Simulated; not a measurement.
Time against size: r2SCAN, supercells of SiO2, on Neoverse N1 cores, threads left to the program

Program: an electronic-structure code. No other job shared the machine, and each run was timed once from launch to exit. Hardware: an Arm Neoverse N1 node (56 of its 64 cores, memory capped at 64 GiB). Times and memory are rounded to two significant figures, and ratios are formed from the unrounded values. A row is a single run, so small differences between rows aren't established. Precision is the program's default, which can work at lower precision in parts of a run.

The smallest member is SiO2 (I-42d), atoms displaced at random by about 0.04 Å along each cell vector. Its input:

```yaml
crystal:
  lattice:
    - [-2.477290, 2.477290, 3.655671]
    - [2.477290, -2.477290, 3.655671]
    - [2.477290, 2.477290, -3.655671]
  atoms:
    - { symbol: Si, position: [0.018471, -0.005236, 0.003119] }
    - { symbol: Si, position: [0.751157, 0.256598, 0.488924] }
    - { symbol: O, position: [0.371723, 0.215850, 0.338297] }
    - { symbol: O, position: [0.965120, 0.620952, 0.844520] }
    - { symbol: O, position: [0.771051, 0.128334, 0.148889] }
    - { symbol: O, position: [0.849738, 0.037620, 0.650118] }
kpoints:
  mp_grid: { grid: [1, 1, 1] }
hamiltonian:
  xc: r2scan
  pseudopotentials: { paw: { folder: soft_1 } }
scf:
  occupations: { method: fixed }
output: { forces: true }
```

The program chose a cutoff of 500 eV. The folder soft_1 holds one of the program's own sets of PAW files, generated with PBE and used with every functional where the input names it. For this functional the program regenerates the frozen cores at set-up.

Command, without the flags for output files and display:

```bash
taskset -c 8-63 dft run input.yaml --backend cpu --max-ram 64GiB
```

| atoms | electrons | k mesh | k points | plane waves | dense FFT grid | bands at the start | SCF iterations | threads | wall time | SCF clock | outside it | host memory (GiB) | remarks |
| --- | --- | --- | --- | --- | --- | --- | --- | --- | --- | --- | --- | --- | --- |
| 6 | 32 | 1×1×1 | 1 | 2269 | 40×40×40 | 22 | 8 | 22 | 1.0 s | 0.78 s | 0.24 s | 0.64 | bands 22→20 |
| 12 | 64 | 1×1×1 | 1 | 4561 | 40×40×75 | 44 | 9 | 44 | 1.3 s | 1.0 s | 0.28 s | 0.99 | bands 44→37 |
| 24 | 128 | 1×1×1 | 1 | 9117 | 75×40×75 | 88 | 9 | 56 | 1.9 s | 1.6 s | 0.31 s | 1.6 | bands 88→78 |
| 72 | 384 | 1×1×1 | 1 | 27395 | 75×75×120 | 264 | 9 | 56 | 5.8 s | 5.2 s | 0.64 s | 4.0 | bands 264→248 |
| 108 | 576 | 1×1×1 | 1 | 41015 | 120×75×120 | 396 | 9 | 56 | 10 s | 9.3 s | 0.93 s | 6.3 | bands 396→376 |
| 216 | 1152 | 1×1×1 | 1 | 82033 | 120×120×150 | 792 | 10 | 56 | 34 s | 31 s | 2.6 s | 14 | bands 792→760 |

The SCF clock is the program's own. It runs from the start of the first SCF loop to the final result and holds forces, stress, later SCFs and response steps. Outside it lie start-up, exit and the set-up ahead of the first loop, which depends on the cell and the method.

Runs at Γ alone can use real arithmetic, which is cheaper than at other k points.

«bands a→b»: once the levels showed a gap the program dropped high empty bands and went on with b of the a at the start.

One k point is too coarse a mesh for the properties of small cells; the series shows cost alone.

The threads change along the series too.

Of the smallest member's 1.0 s, 0.24 s lies outside the SCF clock, so the wall time grows less with size than the clocked work: from 6 to 216 atoms the wall time changes by a factor of 34, and the time on the SCF clock by 40. The smallest member has under 2 s on the SCF clock, so these factors are rough.

**Question.** How long does the member with 384 atoms take (1×1×1 mesh, 1 k point, 145601 plane waves, 1408 bands)?

**Answer.** 100 s, in 10 SCF iterations, with 26 GiB of host memory. Remarks: bands 1408→1358.
